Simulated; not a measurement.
## Gradients around a point defect in CdTe with Sb replacing Cd

Defect: Sb replacing Cd, cell charge +1, 54 atoms; a supercell of CdTe (zinc blende type, F-43m) built from a structure deposited in the COD, with the ions relaxed around the defect (PBE).

Space group F-43m (No. 216); a = 19.2300 Å.

```
site  Wyckoff  site symmetry       x       y       z
  Sb       4a           -43m  0.0000  0.0000  0.0000
 Cd2      48h            ..m  0.1688  0.0023  0.1688
 Cd5      16e            .3m  0.3338  0.8338  0.1662
 Cd9      16e            .3m  0.6669  0.6669  0.3331
Cd15      24f           2.mm  0.5000  0.6659  0.5000
Te28      16e            .3m  0.0879  0.9121  0.0879
Te29      24g           2.mm  0.2500  0.9157  0.2500
Te33      48h            ..m  0.5831  0.7493  0.4169
Te41      16e            .3m  0.4167  0.5833  0.4167
Te54       4c           -43m  0.7500  0.2500  0.7500
```

One atom of each set is listed; the run and its k-mesh use a cell of 54 atoms with edges of 13.60, 13.60, 13.60 Å.

Computed with an electronic-structure code: DFT, PBE, plane waves and PAW, scalar-relativistic, 420 eV cutoff, Γ-centred 2×2×2 k-points, Fermi–Dirac smearing 0.01 eV, cell charge +1.

Conventions: |V_zz| ≥ |V_yy| ≥ |V_xx|, η = (V_xx − V_yy)/V_zz, C_Q = eQV_zz/h.

Moments used: Q(121Sb) = -543.0 mb. A dash for C_Q marks nuclei without such a moment.

Question: What gradients do the nuclei at and around the defect feel?

Answer: The run is not spin-polarised.

| site | atoms alike | distance (Å) | V_zz (10²¹ V/m²) | η | C_Q (MHz) |
| --- | --- | --- | --- | --- | --- |
| Sb | 1 | 0.00 | 0.00 | – | 0 |
| Te28 | 4 | 2.93 | 17.16 | 0.00 | – |
| Cd2 | 12 | 4.59 | 3.28 | 0.00 | – |
| Te33 | 12 | 5.33 | -1.25 | 0.97 | – |
| Cd15 | 6 | 6.43 | -0.48 | 0.92 | – |
| Te29 | 6 | 6.99 | -1.11 | 0.24 | – |
| Cd9 | 4 | 7.85 | -0.37 | 0.00 | – |
| Cd5 | 4 | 7.85 | -0.59 | 0.00 | – |
| Te54 | 1 | 8.33 | 0.00 | – | – |
| Te41 | 4 | 8.33 | 0.24 | 0.00 | – |

In the pure host every site is cubic and has no gradient, so all of these come from the defect and its images.

The impurity has 4 Te at 2.93 Å.

The defect repeats with the cell of 54 atoms, so it feels its images. Te29, Cd9, Cd5, Te54 and Te41 lie about as near to a second image as to the first, so V_zz and η there (zeros too) aren't those beside a lone defect. The relaxation keeps the site symmetry -43m of the start, so the impurity can't leave its site; a start off the site could end lower. A uniform background compensates the cell's charge. Without spin–orbit coupling the gradients at and beside Te can be off by some per cent, at some sites by more. With a gap of 0.8 eV on this mesh, small gradients can still move by 0.1 × 10²¹ V/m² or more as the k-mesh gets denser. Where η is near 1 the sign of V_zz means little.

Time and hardware: a run of the calculation behind this (54 atoms in its input) took 7.2 min of wall time on 4 threads of Arm Neoverse V1, with a peak memory of 6.2 GiB. The command was `dft run input.yaml --threads 4 --pin off --max-ram 10240MiB --backend cpu --events-out ev --progress --plain --runs-dir out`. The machine was shared with other jobs. The program was a development build.
